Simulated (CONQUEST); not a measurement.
The system is ScAs.

```
CELL_PARAMETERS angstrom
3.86363 0.00000 0.00000
0.00000 3.86363 0.00000
0.00000 0.00000 5.46400
ATOMIC_POSITIONS crystal
As 0.00000 0.00000 0.50000
As 0.50000 0.50000 0.00000
Sc 0.00000 0.00000 0.00000
Sc 0.50000 0.50000 0.50000
```

Base run:

| Property | Result |
| --- | --- |
| Program | CONQUEST 1.3 |
| Functional | PBE |
| Potentials or basis | PseudoDojo NC PBE, DZP, grid cutoff 150 Ha |
| k mesh | 7 × 7 × 5 |
| Occupations | fermi-dirac, width 0.05 eV |
| Spin | no spin polarisation |

Its results: band gap on the k mesh none (metal or under the smearing width); pressure 1.5 GPa.

The run is repeated on the same cell with these changes: potentials or basis from PseudoDojo NC PBE, DZP, grid cutoff 150 Ha to PseudoDojo NC PBE, SZ, grid cutoff 150 Ha. What comes out?

Band gap on the k mesh none (metal or under the smearing width); pressure 0.5 GPa.

Caveats: the basis of atomic orbitals isn't converged, which shifts pressures, moduli and gaps; the run breaks the cell's symmetry a little; the box holds several primitive cells, so bands are folded and the points are those of the box's own zone (some runs); the atomic basis is small (some runs).

Cost: of two timed runs behind this (PBE single point), the shorter took 34 s of wall time and the longer 95 s, on one thread of Intel Xeon Platinum 8488C (Sapphire Rapids). Launch command: `OMP_NUM_THREADS=1 Conquest`. The hosts were shared with other jobs.
